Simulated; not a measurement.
# PaAs2: relaxing cell and atoms

The start is PaAs2, a database structure at a slightly changed volume. Where does it settle when we relax cell and atoms, and what is it like there?

Computed, not measured: unnamed code, DFT, PBE, no spin polarisation, plane waves, PAW.

**1. The cell**

The structure is tetragonal, space group P4/nmm (No. 129). The conventional cell has a = 3.974 Å, b = 3.974 Å, c = 8.139 Å, α = 90.00°, β = 90.00°, γ = 90.00°. As (site symmetry 4mm) is surrounded by 4 Pa at 2.86 Å. Around As (site symmetry -4m2) lie 4 As at 2.81 Å and 4 Pa at 2.93 Å. Pa (site symmetry 4mm) has 8 As at 2.86 to 2.93 Å as nearest neighbours.

Its coordinates follow in the input file.

The first density is read from a saved solution for the starting cell.

**2. The relaxation**

input.yaml reads:

```yaml
crystal:
  lattice:
    - [3.973698, 0.0, 0.0]
    - [0.0, 3.973698, 0.0]
    - [0.0, 0.0, 8.13867]
  atoms:
    - { symbol: As, position: [0.0, 0.5, 0.33] }
    - { symbol: As, position: [0.5, 0.0, 0.67] }
    - { symbol: As, position: [0.0, 0.0, 0.0] }
    - { symbol: As, position: [0.5, 0.5, 0.0] }
    - { symbol: Pa, position: [0.0, 0.5, 0.735] }
    - { symbol: Pa, position: [0.5, 0.0, 0.265] }
  symmetry: { tolerance: 0.0003 }
kpoints:
  mp_grid: { grid: [9, 9, 4], shift: [0, 0, 0] }
magnetization:
  spin_polarized: false
scf:
  occupations: { method: fermi_dirac }
  lower_state_search: "off"
hamiltonian:
  pseudopotentials: { kind: paw }
  xc: pbe
basis:
  ecutwfc: 420
  fft_grid_basis: typed
relax:
  max_steps: 80
  cell: { p_target: 0.0 }
output:
  forces: true
  stress: true
  eigenvalues: true
  bader: true
  populations: true
  elf: true
  write_potential: true
  volumetric_format: npy
  dos:
    e_range: [-12, 8]
    de: 0.05
    projected: { site_lists: { As: [As], Pa: [Pa] } }
checkpoint:
  read: saved_state
```

Launch:

```bash
dft run input.yaml --threads 2 --pin off --max-ram 2560MiB --backend cpu --events-out ev --progress --plain --runs-dir out
```

Standard output, shortened:

```text
Warning: checkpoint.read: basis.xc_grid differs: saved 1, current 2 (points along each axis for each point of the dense box; where the key is left out runs that use forces, runs that use the stress, dielectric runs by a finite field, finite-displacement phonons, runs of [...]
Warning: RAYON_NUM_THREADS=2 ignored (pool sized by the plan → 2); use --threads N
Pa: projections on atomic orbitals take those of the free atom [Xe 4f14 5d10] 5f2 6s2 6p6 6d1 7s2, of charge +0.00 (hamiltonian.pseudopotentials.projection_atoms); the dataset's partial waves leave at most 6.5e-5 of an orbital's norm unspanned inside its sphere
band count auto-derived: 61 (N_el = 86.0; filled up to band 43; 52 by the electrons, moments and atoms)
[...]
Pseudopotentials: kind: paw
Pseudopotential: As, paw, valence charge 15, recommended cutoff 420 eV (normal), As.paw
Pseudopotential: Pa, paw, valence charge 13, recommended cutoff 420 eV (normal), Pa.paw
Functional definition: PBE
[...]
Crystal: 6 atoms, lattice volume = 128.512 Å³
Basis set: ecut = 420 eV, 2499 PW (Γ), exchange–correlation on 54×54×120 points (8 copies of the dense FFT grid, shifted against one another)
Bands: 61, of which v1, the nominal top of the filled ones, is band 43 counted from 1 (42 counted from 0)
Symmetry: 16 space group operations
Space group: P4/nmm (ITA 129), of the structure as read, at distance tolerance 1.5e-3 Å
k-points: 45 of 324
[...]
SCF iter   1: F=—  HF=-46725.334690 eV  |F-HF|=—  |Δ(HF+E_count)|=         —  Δρ=1.55e-3  dr2=4.37e-3  ethr=5.94e-6  ⟨swp⟩=2.0  Hψ=14473  notcnv=0
[...]
relax step   1: F+E_penalty+E_count = -46725.33722807 eV  Δ(F+E_penalty+E_count) = +0.000e0 eV  max|allowed force component| = 1.242e0 eV/Å  Δτ_max = 0.0000 Å  P = +5.495 GPa  Ω = 128.512 Å³  (7 SCF iters, dr2 threshold 1.00e-7 eV, accepted)
[...]
relax step   3: F+E_penalty+E_count = -46725.86661972 eV  Δ(F+E_penalty+E_count) = -6.411e-2 eV  max|allowed force component| = 1.026e-1 eV/Å  Δτ_max = 0.0592 Å  P = -0.512 GPa  Ω = 132.417 Å³  energy of the carried Pulay correction = -8.050e-4 eV  (7 SCF iters, dr2 threshold 6.00e-7 eV, accepted)
[...]
relax step   4: F+E_penalty+E_count = -46725.86932783 eV  Δ(F+E_penalty+E_count) = -2.708e-3 eV  max|allowed force component| = 4.334e-2 eV/Å  Δτ_max = 0.0179 Å  P = -0.116 GPa  Ω = 131.924 Å³  energy of the carried Pulay correction = -7.047e-4 eV  (6 SCF iters, dr2 threshold 6.00e-7 eV, accepted)
[...]
```

**3. The log goes on**

Output, continued:

```text
iter 1 solved again at ethr=2.52e-6 eV; its pass at ethr=3.10e-3 eV (dr2=2.16e-3 eV) is discarded
SCF iter   1: F=—  HF=-46725.870100 eV  |F-HF|=—  |Δ(HF+E_count)|=         —  Δρ=5.42e-4  dr2=2.17e-3  ethr=2.52e-6  ⟨swp⟩=2.0  Hψ=9704  notcnv=0
preconditioner: auto → Kerker (q_TF=auto, 2.541 Å⁻¹)  [metal: Δε(μ)=0.025 eV  Ē_g=10.229 eV  σ=0.100 eV  W_gap=0.06  n_scr=38 (ndim 8)  ℏωp=21.0 eV  f_vac=0.000  D(μ)=4.36/eV (n_scr^D=38)]
SCF iter   2: F=—  HF=-46725.869946 eV  |F-HF|=—  |Δ(HF+E_count)|=   1.54e-4  Δρ=3.32e-4  dr2=1.02e-3  ethr=2.52e-6  ⟨swp⟩=1.0  Hψ=2745  notcnv=0
SCF iter   3: F=—  HF=-46725.869809 eV  |F-HF|=—  |Δ(HF+E_count)|=   1.37e-4  Δρ=7.86e-5  dr2=3.20e-5  ethr=1.19e-6  ⟨swp⟩=2.0  Hψ=3115  notcnv=0
SCF iter   4: F=—  HF=-46725.869804 eV  |F-HF|=—  |Δ(HF+E_count)|=   5.45e-6  Δρ=4.67e-5  dr2=6.56e-6  ethr=3.72e-8  ⟨swp⟩=2.0  Hψ=4521  notcnv=0
SCF iter   5: F=—  HF=-46725.869802 eV  |F-HF|=—  |Δ(HF+E_count)|=   1.66e-6  Δρ=1.40e-5  dr2=7.88e-7  ethr=7.63e-9  ⟨swp⟩=2.2  Hψ=4326  notcnv=0
SCF iter   6: F=-46725.869802 eV  HF=-46725.869802 eV  |F-HF|=1.47e-8  |Δ(HF+E_count)|=   2.89e-8  Δρ=5.53e-6  dr2=4.74e-8  ethr=2.24e-10  ⟨swp⟩=9.8  Hψ=18730  notcnv=0
SCF 5 converged in 6 iterations: F = -46725.869802 eV  dr2 = 4.74e-8
relax step   5: F+E_penalty+E_count = -46725.86980209 eV  Δ(F+E_penalty+E_count) = -4.743e-4 eV  max|allowed force component| = 8.419e-4 eV/Å  Δτ_max = 0.0049 Å  P = +0.008 GPa  Ω = 131.731 Å³  energy of the carried Pulay correction = -6.653e-4 eV  (6 SCF iters, dr2 threshold 1.93e-7 eV, accepted)
Initial wavefunctions: pseudopotential atomic-orbital guess (no wavefunctions were taken with the density)
iter 1 solved again at ethr=7.49e-8 eV; its pass at ethr=3.10e-3 eV (dr2=6.44e-5 eV) is discarded
SCF iter   1: F=—  HF=-46725.870448 eV  |F-HF|=—  |Δ(HF+E_count)|=         —  Δρ=2.65e-5  dr2=1.49e-7  ethr=7.49e-8  ⟨swp⟩=3.3  Hψ=17210  notcnv=0
preconditioner: auto → Kerker (q_TF=auto, 2.541 Å⁻¹)  [metal: Δε(μ)=0.020 eV  Ē_g=10.231 eV  σ=0.100 eV  W_gap=0.05  n_scr=38 (ndim 8)  ℏωp=21.0 eV  f_vac=0.000  D(μ)=4.33/eV (n_scr^D=38)]
SCF iter   2: F=—  HF=-46725.870449 eV  |F-HF|=—  |Δ(HF+E_count)|=   9.34e-7  Δρ=1.54e-5  dr2=8.02e-8  ethr=1.74e-10  ⟨swp⟩=2.2  Hψ=4819  notcnv=0
SCF iter   3: F=—  HF=-46725.870449 eV  |F-HF|=—  |Δ(HF+E_count)|=   5.09e-7  Δρ=5.28e-6  dr2=2.19e-8  ethr=9.32e-11  ⟨swp⟩=2.0  Hψ=3322  notcnv=0
SCF iter   4: F=—  HF=-46725.870449 eV  |F-HF|=—  |Δ(HF+E_count)|=   3.38e-8  Δρ=1.21e-6  dr2=4.80e-9  ethr=2.55e-11  ⟨swp⟩=2.8  Hψ=4720  notcnv=0
SCF iter   5: F=—  HF=-46725.870449 eV  |F-HF|=—  |Δ(HF+E_count)|=  5.82e-10  Δρ=3.63e-7  dr2=6.76e-10  ethr=5.58e-12  ⟨swp⟩=2.2  Hψ=4504  notcnv=0
SCF iter   6: F=-46725.870449 eV  HF=-46725.870449 eV  |F-HF|=5.82e-11  |Δ(HF+E_count)|=  5.82e-11  Δρ=9.05e-8  dr2=3.96e-11  ethr=1.00e-12  ⟨swp⟩=5.0  Hψ=12804  notcnv=0
SCF 6 converged in 6 iterations: F = -46725.870449 eV  dr2 = 3.96e-11
relax step   6: F+E_penalty+E_count = -46725.87044912 eV  Δ(F+E_penalty+E_count) = -6.470e-4 eV  max|allowed force component| = 8.251e-4 eV/Å  Δτ_max = 0.0000 Å  P = +0.007 GPa  Ω = 131.731 Å³  stress off target by 3.56e-2 GPa  SCF on the basis re-selected at this cell (its energy is not comparable with the rows above)  (6 SCF iters)
basis re-selected at this cell: Δ(F+E_penalty+E_count) = -6.470e-4 eV, ΔP = -0.001 GPa vs the last step (what re-selecting the basis moved, of the pressure what is left beyond the Pulay correction that the steps carried, after the strain that the cell walked since its last selection, with what the two solves' SCF thresholds leave and, on support functions, any second-order correction that the steps lacked; it is no measure of the basis error at this ecutwfc). This SCF's stress stands 3.56e-2 GPa from its target on what of the cell is left free (relax.cell.stress_tol is 5.00e-2 GPa) and its largest allowed force component is 8.25e-4 eV/Å (relax.f_tol is 1.00e-2 eV/Å): within both
SCF converged after 6 iterations
Free energy (F): -46725.870449 eV
Harris-Foulkes:  -46725.870449 eV  (|F-HF|=5.82e-11)
Internal energy: -46725.712561 eV  (E = F + TS)
E sigma→0 (E₀):  -46725.791505 eV
Entropy (-TS):   -0.157888 eV (-26.315 meV/atom)
Fermi energy:    14.652731 eV
--- Per-component energies (eV) ---
  E_band       = -686.772274
  E_kinetic    = 910.686689
  E_local      = -7120.554160  (includes V_loc(G=0)·N_el)
  E_nonlocal   = -2301.130847
  E_hartree    = 3888.486294
  E_xc         = -789.495688
  E_vxc        = -676.867951  (∫ρ·V_xc dr)
  E_paw        = -32262.718150  (= ΣΔE_a)
  E_vpaw       = 724.121244  (= ΣTr[D̂ρ^β])
  E_aug_tail   = 0.000036  (compensation charges beyond the density's cutoff)
  E_ewald      = -9050.986734
  E_smearing   = -0.157888  (= −TS)
  E_closure    = 0.000000  (closes the sum)
  Σ components = -46725.870449   (vs F -46725.870449, Δ=0.00e0)
--- Forces (eV/Å), atoms counted from 1 ---
  atom   1  As     0.00000000     0.00000000     0.00082515
  atom   2  As     0.00000000     0.00000000    -0.00082515
  atom   3  As     0.00000000     0.00000000    -0.00000000
  atom   4  As     0.00000000     0.00000000     0.00000000
  atom   5  Pa     0.00000000     0.00000000     0.00025384
  atom   6  Pa     0.00000000     0.00000000    -0.00025384
  max |Σ_I F_I| component: 0.00e0 eV/Å
--- Stress (GPa, compression-positive) ---
        0.028604       0.000000       0.000000
        0.000000       0.028604       0.000000
        0.000000       0.000000      -0.035564
  P = ⅓ Tr σ = 0.0072 GPa (0.072 kbar)
--- Band table (eV; the first three rows and the last of 45) ---
  k-point 0: bands = ["-27.5075", "-27.5023", "-21.1138", "-21.0887", "-21.0519", "-21.0230", "-20.9867", "-20.9867", "-20.9693", "-20.9693", "-20.9586", "-20.9259", "-20.3193", "-20.3190", "-20.3063", "-20.3063", "-20.3050", "-20.3038", "-20.3038", "-20.3030", "-20.2864", "-20.2853", "-4.4814", "-4.0708", "-3.9614", "-3.9614", "-3.9075", "-3.9075", "1.5035", "3.9823", "4.0569", "6.6488", "10.2640", "10.7695", "10.7695", "11.1783", "12.1893", "12.7368", "12.7368", "13.4596", "13.4596", "13.6489", "14.7676", "14.9837", "15.1539", "15.2359", "15.2359", "15.3066", "15.3878", "15.3878", "15.4933", "15.6415", "16.3953", "16.3953", "16.6160", "16.8140", "16.8140", "16.9796", "17.3109", "17.4270", "17.4861"]
  k-point 1: bands = ["-27.5072", "-27.5026", "-21.1138", "-21.0887", "-21.0519", "-21.0230", "-20.9867", "-20.9867", "-20.9693", "-20.9693", "-20.9586", "-20.9259", "-20.3193", "-20.3190", "-20.3062", "-20.3062", "-20.3050", "-20.3038", "-20.3038", "-20.3030", "-20.2864", "-20.2853", "-4.4288", "-4.1364", "-3.9565", "-3.9565", "-3.9125", "-3.9125", "1.6489", "3.6093", "4.2118", "6.6496", "10.4043", "10.7890", "10.7890", "11.4767", "12.1100", "12.6787", "12.6787", "13.5001", "13.5001", "13.8976", "14.2278", "14.8281", "15.1630", "15.1877", "15.1877", "15.3187", "15.4610", "15.4610", "15.4747", "15.6478", "16.0651", "16.0651", "16.3882", "17.0381", "17.2064", "17.2064", "17.3687", "17.5641", "17.5641"]
  k-point 2: bands = ["-27.5069", "-27.5030", "-21.1138", "-21.0887", "-21.0519", "-21.0230", "-20.9867", "-20.9867", "-20.9693", "-20.9693", "-20.9586", "-20.9259", "-20.3193", "-20.3190", "-20.3062", "-20.3062", "-20.3050", "-20.3038", "-20.3038", "-20.3030", "-20.2864", "-20.2852", "-4.3190", "-4.2591", "-3.9501", "-3.9501", "-3.9190", "-3.9190", "1.8305", "3.3151", "4.2568", "6.6504", "10.4469", "10.8093", "10.8093", "12.0424", "12.2707", "12.6233", "12.6233", "13.1970", "13.5382", "13.5382", "14.3517", "14.4557", "15.1516", "15.1516", "15.2052", "15.3342", "15.4529", "15.5571", "15.5571", "15.6533", "15.8382", "15.8382", "16.2852", "17.1335", "17.2735", "17.3477", "17.3477", "17.8064", "17.8064"]
  k-point 44: bands = ["-27.4784", "-27.4782", "-21.0754", "-21.0727", "-21.0691", "-21.0680", "-20.9882", "-20.9877", "-20.9682", "-20.9677", "-20.9376", "-20.9366", "-20.3192", "-20.3192", "-20.3070", "-20.3068", "-20.3041", "-20.3038", "-20.3017", "-20.3014", "-20.2836", "-20.2836", "-4.3784", "-4.3685", "-4.3530", "-4.3392", "-4.0847", "-4.0800", "4.0422", "4.1224", "4.1439", "4.2251", "8.7269", "8.9655", "11.0825", "11.0930", "12.2900", "12.4724", "13.1396", "13.2134", "13.4341", "13.6115", "15.0042", "15.0071", "15.2786", "15.3069", "15.3468", "15.3471", "15.3488", "15.4039", "15.4746", "15.5057", "15.8770", "15.8970", "16.0048", "16.0224", "18.1354", "18.4747", "18.5516", "18.7649", "18.9203"]
--- Relaxed structure (5 steps of the walk, 5 accepted, 1 SCFs on fresh bases) ---
  F+E_penalty+E_count = -46725.87044912 eV   max|allowed force component| = 8.251e-4 eV/Å   (the final SCF, on the basis selected at the relaxed cell)
  cell:  # Å, volume = 131.7310 Å³
    - [4.015319751969998, 1.4999543014850131e-33, 0.0]
    - [1.4999543014850131e-33, 4.015319751969998, 0.0]
    - [0.0, 0.0, 8.17048255188853]
  atoms:
    - { symbol: As, position: [1.1359439764062682e-36, 0.5, 0.3590712618916165] }
    - { symbol: As, position: [0.5, 2.863525440524114e-36, 0.6409287381083835] }
    - { symbol: As, position: [9.844847795520882e-36, -1.1832749754231827e-37, -7.282482120855237e-19] }
    - { symbol: As, position: [0.5, 0.5, -7.282482120855241e-19] }
    - { symbol: Pa, position: [-1.154876376013025e-35, 0.5, 0.7194694190154169] }
    - { symbol: Pa, position: [0.5, 1.3489334719824515e-36, 0.280530580984583] }
--- Löwdin populations: 6 sites ---
  site symbol       q [e]
     0     As     14.8914
     1     As     14.8914
     2     As     14.8320
     3     As     14.8320
     4     Pa     13.2045
     5     Pa     13.2045
  spilling = 0.001675 (of n_electrons = 86.000000)
--- Bader charges: 6 sites ---
  site symbol  charge [e]  shift [e]
     0     As     -1.1298     0.0000
     1     As     -1.1298     0.0000
     2     As     -0.5560     0.0000
     3     As     -0.5560     0.0000
     4     Pa      1.6858     0.0000
     5     Pa      1.6857     0.0000
  estimated error of the sums over rays = 5.5e-4 e
```

Wall time 2.1 min (2 threads of Intel Xeon Platinum 8259CL at 2.50GHz (Skylake/Cascade Lake), shared host); peak memory 0.7 GiB.

The steps of the relaxation:

```
step  energy from step 1 (eV/cell)  largest force component (eV/Å)  pressure (GPa)  volume (Å³)
   1                        0.0000                          1.2415            5.50       128.51
   2                       -0.4653                          0.4984           -2.63       135.06
   3                       -0.5294                          0.1026           -0.51       132.42
   4                       -0.5321                          0.0433           -0.12       131.92
   5                       -0.5326                          0.0008            0.01       131.73
   6                       -0.5332                          0.0008            0.01       131.73
```

Step 1 is the start. Step 6 repeats the geometry before on a plane-wave basis chosen anew for that cell, so the energy can jump there without any move; the table keeps such jumps.

| input's cell | before | after | change |
| --- | --- | --- | --- |
| a (Å) | 3.974 | 4.015 | +1.0 % |
| b (Å) | 3.974 | 4.015 | +1.0 % |
| c (Å) | 8.139 | 8.170 | +0.4 % |
| volume (Å³/atom) | 21.42 | 21.96 | +2.5 % |

The largest move, 0.24 Å, apart from the change of the cell, is shared by several atoms, As2 among them.

**4. Density of states**

States per cell by energy window, from dos.tsv and pdos.tsv (tetrahedra; eV from the Fermi level):

```
from    to  total  As p  Pa d   Pa f
-6.0  -5.0   0.82  0.59  0.14   0.02
-5.0  -4.0   2.73  1.69  0.56   0.08
-4.0  -3.0   3.78  2.27  1.01   0.15
-3.0  -2.0   6.84  3.96  2.00   0.54
-2.0  -1.0   5.17  2.87  0.82   1.25
-1.0   0.0   2.40  0.88  0.26   1.15
 0.0   1.0  17.19  0.48  1.00  15.52
 1.0   2.0  10.28  1.23  1.22   7.42
```

The bands computed are complete only to about 2.8 eV above the Fermi level.

**5. Charges**

By element, from the tables in the log (a charge is positive for electrons lost): Löwdin charges also hold the electrons that the projection spills.

```
element  atoms  Bader charge (e)  Bader volume (Å³)  Löwdin charge (e)
     As      4    -1.13 to -0.56       20.8 to 24.6     +0.11 to +0.17
     Pa      2             +1.69               20.5              -0.21
```

Löwdin charges rest on a small set of atomic orbitals that misses 0.2 % of the electrons, so they need not add up to the cell's charge and can differ from Bader's even in sign.

**6. Fields in real space**

Maps in the plane spanned by b and c at height 0.000 along a (axes of the input's cell), one cell: b runs left to right (12 points from zero), c bottom to top (25 points), 90° apart. These are the smooth PAW fields, not the true ones near the nuclei.

Valence density. Ten steps from '0' (0.05 e/Å³) to '9' (33.90 e/Å³), finer at the low end (step k begins (100^(k/10) - 1)/99 of the way up):
```
863100000136
432100000123
111101110111
110112221101
000133333100
000234443200
001234443210
000234443200
000133433100
000012221000
000001110000
000001110000
000011111000
000113431100
000136863100
000148984100
000136863100
000123432100
000011111000
000000000000
100000000000
111000000011
431000000013
863100000136
984100000148
```

ELF. Ten even steps from '0' (0.00) to '9' (0.80):
```
247752125774
788741114788
998522222589
874357775347
432599799523
212795059721
112881018821
212794049721
211489898411
210148984101
110024542001
111246764211
113688888631
125887778852
237874247873
248872427884
237873237873
136887678863
224687778642
433345654333
875211111257
997410001479
787620002678
247631013674
626741114762
```

Atoms within 0.2 Å of the plane, in fractions of b and c: As at (0.50, 0.36), As at (1.00, 1.00), Pa at (0.50, 0.72).

Along short contacts, where the density is least:

```
contact  length (Å)  minimum at (fraction)  density (e/Å³)   ELF
As1–Pa6       2.911                   0.47           0.339  0.41
```

```
fraction  As1–Pa6
     0.2     3.58
     0.3    0.763
     0.4    0.416
     0.5    0.342
     0.6    0.585
     0.7     1.36
     0.8     1.96
```

(Smooth valence density in e/Å³ at fractions of each contact.)

**7. Results**

| quantity | value |
| --- | --- |
| moves | 4 |
| energy gained | 88.8 meV/atom |
| largest move | 0.24 Å (As) |
| space group (0.01 Å), before / after | P4/nmm / P4/nmm |
| cell | a = 4.015 Å, b = 4.015 Å, c = 8.170 Å, α = 90.00°, β = 90.00°, γ = 90.00° |
| volume | 21.96 Å³/atom (+2.5 %) |
| pressure at the end | 0.01 GPa |
| formation energy (elements from separate runs) | -0.94 eV/atom |
| character | metal |
| density of states, mean within 0.25 eV of the Fermi level | 3.5 per eV per cell |
| Bader charges | As -1.13 to -0.56, Pa +1.69 e |

In words: The volume grew by 2.5 %, and the largest move of an atom is 0.24 Å apart from the change of the cell; the energy fell by 88.8 meV per atom. The run held to 16 symmetry operations, so a lower structure without them is not ruled out. Bands cross the Fermi level: a metal; within 0.25 eV of the Fermi level the density of states averages 3.5 per eV per cell, mostly Pa f (82 %). Against the elements' reference phases (As grey arsenic (A7), Pa body-centred tetragonal; separate runs with the same functional) the formation energy is -0.94 eV per atom, so it is bound against them, though other compounds may compete. By Bader's partition Pa gives up most (+1.69 e) and As takes most (-0.84 e).
